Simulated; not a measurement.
# Band structure of VH2

```
V H
1.0
     0.00000    2.13550    2.13550
     2.13550    0.00000    2.13550
     2.13550    2.13550    0.00000
V H
1 2
Direct
  0.00000 0.00000 0.00000
  0.25000 0.25000 0.25000
  0.75000 0.75000 0.75000
```

Atom numbers follow the list: V1, H2, H3.

The cell comes from COD entry 1538936, which wasn't checked; take it as a given geometry.

Method: DFT, PBE, all-electron LAPW, scalar-relativistic.

The runs use a Γ-centred 13×13×13 k mesh, Fermi–Dirac smearing of 0.08 eV, basis error target 1 meV/atom, spin-polarised from start moments V1 1.5 μB (the moments died away, and the run ended non-magnetic).

Points in fractions of the reciprocal vectors of this cell: Γ (0, 0, 0), X (0.5, 0, 0.5), U (0.625, 0.25, 0.625), K (0.375, 0.375, 0.75), L (0.5, 0.5, 0.5), W (0.5, 0.25, 0.75). The path joins them by straight lines in the order Γ–X–U–K–Γ–L–W–X; legs that retrace an earlier one aren't tabulated. Energies are in eV from the Fermi level.

Task: Is there a gap?

Result: none: bands cross the Fermi level, a metal.

Task: List the levels between -5 and 5 eV at the symmetry points.

Result: 
Γ: -0.92 (×3), 0.74 (×2), 1.05
X: -3.48, 1.56, 1.58 (×2)
U: -2.74, 0.77, 1.24, 2.75, 3.72
K: -2.74, 0.77, 1.24, 2.75, 3.72
L: -0.80 (×2), 1.47 (×2), 4.08
W: -2.56, 0.33, 1.58, 3.34 (×2)

Time and hardware: the run behind this (3 atoms in its input) took 15 s on one thread (processor not recorded). The program was a development build.
